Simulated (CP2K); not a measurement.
Runs of CP2K 2026.2 on Ag. Symmetry: P6_3/mmc, No. 194, hexagonal system. The conventional cell has a = 2.930 Å, b = 2.930 Å, c = 4.790 Å, α = 90.00°, β = 90.00°, γ = 120.00°. Ag (site symmetry -6m2) is surrounded by 12 Ag at 2.93 Å. This isn't the form of Ag at room conditions, which is fcc.

```csv
level,D3 from the s-dftd3 library (D3_REFERENCE_CODE),cutoff radius of the dispersion sum (A),gap on the mesh (eV),pressure (GPa)
RPBE+D3(BJ),yes,20,none,-29.3
RPBE+D4,-,20,none,-5.6
RPBE+D3(BJ)+ATM,yes,20,none,-28.6
RPBE+D3,yes,20,none,0.2
RPBE,-,-,none,(a)
```

Alike in all rows: task single point; potentials or basis POTENTIAL_UZH Ag GTH-PBE-q11; TZVP-MOLOPT-PBE-GTH basis; no spin polarisation; cell as given; k mesh 10 × 10 × 6; smearing fermi-dirac 0.05 eV.

Q: Fill in the values left out.

A: (a) 3.2.

Caveats: the potentials were made for another functional, which shifts forces and pressure; the basis of atomic orbitals isn't converged, which shifts pressures, moduli and gaps; pairwise dispersion overbinds metals, which lowers pressure and volume (some runs); the pressure on the cell as given is tens of GPa (some runs).

A k mesh can miss the band edges, and the runs leave out spin-orbit coupling on Ag.

A gap of «none» marks a metal or a gap under the smearing width.

Timing: 5 timed runs behind this (inputs of 2 atoms) took 1.7 to 2 min of wall time each (median 1.7 min), on one thread of Arm Neoverse V1. Of these: RPBE+D3(BJ) single point, 1.7 min; RPBE+D3 single point, 1.7 min; RPBE single point, 1.7 min; RPBE+D4 single point, 1.8 min. This isn't a like-for-like benchmark. The hosts were shared with other jobs, which can slow a run.
